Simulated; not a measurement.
**Calculated gradients around a point defect for BN with Ge replacing N**

Defect: Ge replacing N, cell charge -1, 48 atoms; a supercell of BN (space group Fmm2) built from a Materials Project structure (computed, not necessarily an observed phase), with the ions relaxed around the defect (PBE).

```cif
data_structure
_symmetry_space_group_name_H-M 'P 1'
_symmetry_Int_Tables_number 1
_cell_length_a 8.2242
_cell_length_b 7.5051
_cell_length_c 14.8506
_cell_angle_alpha 80.290
_cell_angle_beta 36.846
_cell_angle_gamma 62.865
_cell_volume 454.86
loop_
_atom_site_label
_atom_site_type_symbol
_atom_site_fract_x
_atom_site_fract_y
_atom_site_fract_z
_atom_site_occupancy
B1 B 0.94108 0.98197 0.26826 1
B2 B 0.05975 0.01756 0.48069 1
B3 B 0.93465 0.98583 0.76697 1
B4 B 0.05921 0.01759 0.98129 1
B5 B 0.93441 0.30838 0.29907 1
B6 B 0.05982 0.35210 0.48063 1
B7 B 0.93253 0.32206 0.76180 1
B8 B 0.05170 0.35608 0.97940 1
B9 B 0.94072 0.64821 0.26910 1
B10 B 0.05442 0.68807 0.47933 1
B11 B 0.93313 0.65362 0.76143 1
B12 B 0.06002 0.68518 0.98122 1
B13 B 0.55158 0.02323 0.22753 1
B14 B 0.43586 0.98534 0.51572 1
B15 B 0.54923 0.02472 0.72714 1
B16 B 0.48085 0.94501 0.02024 1
B17 B 0.56070 0.34978 0.23399 1
B18 B 0.43221 0.31947 0.51512 1
B19 B 0.55119 0.35709 0.72660 1
B20 B 0.47995 0.31075 0.02109 1
B21 B 0.56097 0.68335 0.23411 1
B22 B 0.43089 0.65516 0.51732 1
B23 B 0.55086 0.69045 0.72738 1
B24 B 0.42888 0.65597 0.01333 1
Ge25 Ge 0.38584 0.13160 0.14999 1
N26 N 0.39864 0.23765 0.32068 1
N27 N 0.26560 0.20960 0.59680 1
N28 N 0.38107 0.24792 0.80985 1
N29 N 0.27000 0.54243 0.09972 1
N30 N 0.39130 0.57425 0.31533 1
N31 N 0.26594 0.54256 0.59687 1
N32 N 0.38535 0.57858 0.81046 1
N33 N 0.27043 0.87102 0.09903 1
N34 N 0.39887 0.89961 0.32096 1
N35 N 0.26515 0.87697 0.59985 1
N36 N 0.38411 0.91284 0.81047 1
N37 N 0.88951 0.24206 0.06399 1
N38 N 0.76849 0.20409 0.35570 1
N39 N 0.88739 0.24402 0.56146 1
N40 N 0.77351 0.20867 0.84657 1
N41 N 0.88982 0.57555 0.06412 1
N42 N 0.76728 0.54088 0.35726 1
N43 N 0.88510 0.57873 0.56157 1
N44 N 0.76436 0.54419 0.84533 1
N45 N 0.90622 0.89976 0.06610 1
N46 N 0.77279 0.87159 0.35147 1
N47 N 0.88454 0.91201 0.56175 1
N48 N 0.77448 0.87003 0.84571 1
```

Sites (sets of like atoms) are named by element and the number of their first atom in this list.

The defect sits at fractional position (0.3858, 0.1316, 0.1500).

Computed with an electronic-structure code: DFT, PBE, plane waves and PAW, scalar-relativistic, 420 eV cutoff, Γ-centred 4×3×2 k-points, Fermi–Dirac smearing 0.01 eV, cell charge -1.

C_Q = eQV_zz/h, which is 24.18 MHz for Q = 1 b and V_zz = 10²¹ V/m²; η = (V_xx − V_yy)/V_zz.

Moments used: Q(73Ge) = -196.0 mb; Q(11B) = 40.59 mb; Q(14N) = 20.44 mb.

The last gradient column comes from a run on the pure host: its own cell of 2 atoms at the same lattice, PBE, 16×16×16 k-points, ions relaxed with PBE. Small differences can come from the two k-meshes. Its pressure is 3 GPa.

**Question.** What gradients do the nuclei at and around the defect feel?

**Answer.** The run is not spin-polarised.

```json
{"site": "Ge", "atoms alike": "1", "distance (Å)": "0.00", "to the next image (Å)": "7.51", "V_zz (10²¹ V/m²)": "7.16", "η": "0.03", "C_Q (MHz)": "-33.9", "V_zz (η) in the pure host": "N -0.22 (0.03)"}
{"site": "B20", "atoms alike": "1", "distance (Å)": "1.94", "to the next image (Å)": "6.28", "V_zz (10²¹ V/m²)": "3.27", "η": "0.26", "C_Q (MHz)": "3.21", "V_zz (η) in the pure host": "2.80 (0.00)"}
{"site": "B16", "atoms alike": "1", "distance (Å)": "1.95", "to the next image (Å)": "6.29", "V_zz (10²¹ V/m²)": "3.27", "η": "0.26", "C_Q (MHz)": "3.21", "V_zz (η) in the pure host": "2.80 (0.00)"}
{"site": "B5", "atoms alike": "1", "distance (Å)": "1.95", "to the next image (Å)": "7.03", "V_zz (10²¹ V/m²)": "3.28", "η": "0.28", "C_Q (MHz)": "3.22", "V_zz (η) in the pure host": "2.80 (0.00)"}
{"site": "B13", "atoms alike": "1", "distance (Å)": "2.24", "to the next image (Å)": "6.42", "V_zz (10²¹ V/m²)": "1.83", "η": "0.00", "C_Q (MHz)": "1.80", "V_zz (η) in the pure host": "2.80 (0.00)"}
{"site": "N26", "atoms alike": "1", "distance (Å)": "2.87", "to the next image (Å)": "5.90", "V_zz (10²¹ V/m²)": "-1.11", "η": "0.09", "C_Q (MHz)": "-0.547", "V_zz (η) in the pure host": "-0.22 (0.03)"}
{"site": "N34", "atoms alike": "1", "distance (Å)": "2.87", "to the next image (Å)": "5.90", "V_zz (10²¹ V/m²)": "-1.11", "η": "0.06", "C_Q (MHz)": "-0.551", "V_zz (η) in the pure host": "-0.22 (0.03)"}
{"site": "N45", "atoms alike": "1", "distance (Å)": "2.88", "to the next image (Å)": "5.92", "V_zz (10²¹ V/m²)": "-1.21", "η": "0.14", "C_Q (MHz)": "-0.598", "V_zz (η) in the pure host": "-0.22 (0.03)"}
{"site": "N40", "atoms alike": "1", "distance (Å)": "2.93", "to the next image (Å)": "6.77", "V_zz (10²¹ V/m²)": "1.08", "η": "0.57", "C_Q (MHz)": "0.535", "V_zz (η) in the pure host": "-0.22 (0.03)"}
{"site": "N27", "atoms alike": "1", "distance (Å)": "5.22", "to the next image (Å)": "5.27", "V_zz (10²¹ V/m²)": "0.31", "η": "0.12", "C_Q (MHz)": "0.154", "V_zz (η) in the pure host": "-0.22 (0.03)"}
{"site": "B14", "atoms alike": "1", "distance (Å)": "5.40", "to the next image (Å)": "5.44", "V_zz (10²¹ V/m²)": "2.77", "η": "0.02", "C_Q (MHz)": "2.72", "V_zz (η) in the pure host": "2.80 (0.00)"}
```

The nearest sites are listed, then the nearest (where missing) and the farthest of each element: 11 of 48 sites, with |V_zz| up to 2.80 on the others.

Against the pure host, among the host's own atoms, the gradient tensor moves most on B20 at 1.94 Å, by 2.99 along its most changed direction (V_zz from 2.80 to 3.27); on B14, the farthest listed (5.40 Å), it moves by 0.24. On N40 and N27 the largest value lies along another axis than in the host, so the two V_zz can't be compared directly.

The impurity has 3 B at 1.94–1.95 Å; also 9 N at 2.87–2.94 Å. It stands 1.3 Å off the host's site.

The defect repeats with the cell of 48 atoms, so it feels its images. N27 and B14 lie about as near to a second image as to the first, so V_zz and η there (zeros too) aren't those beside a lone defect. The shape of the repeated cell lowers the symmetry of the defect's site from mm2 to 1, so η and the spread among like neighbours partly reflect the cell. A uniform background compensates the cell's charge. The cell keeps the host's lattice, and with the defect in it the PBE pressure is 6 GPa (in a charged cell this depends on the convention for the mean potential).

Cost: of two timed runs behind this (inputs of 2 to 48 atoms), the shorter took 17 s of wall time and the longer 13 min, on one thread of AMD EPYC 9R14 (Zen 4) or Arm Neoverse V2. Launch command: `dft run input.yaml --threads 1 --pin off --max-ram 3072MiB --backend cpu --events-out ev --progress --plain --runs-dir out`. The machines were shared, so the times are rough. The program was a development build.
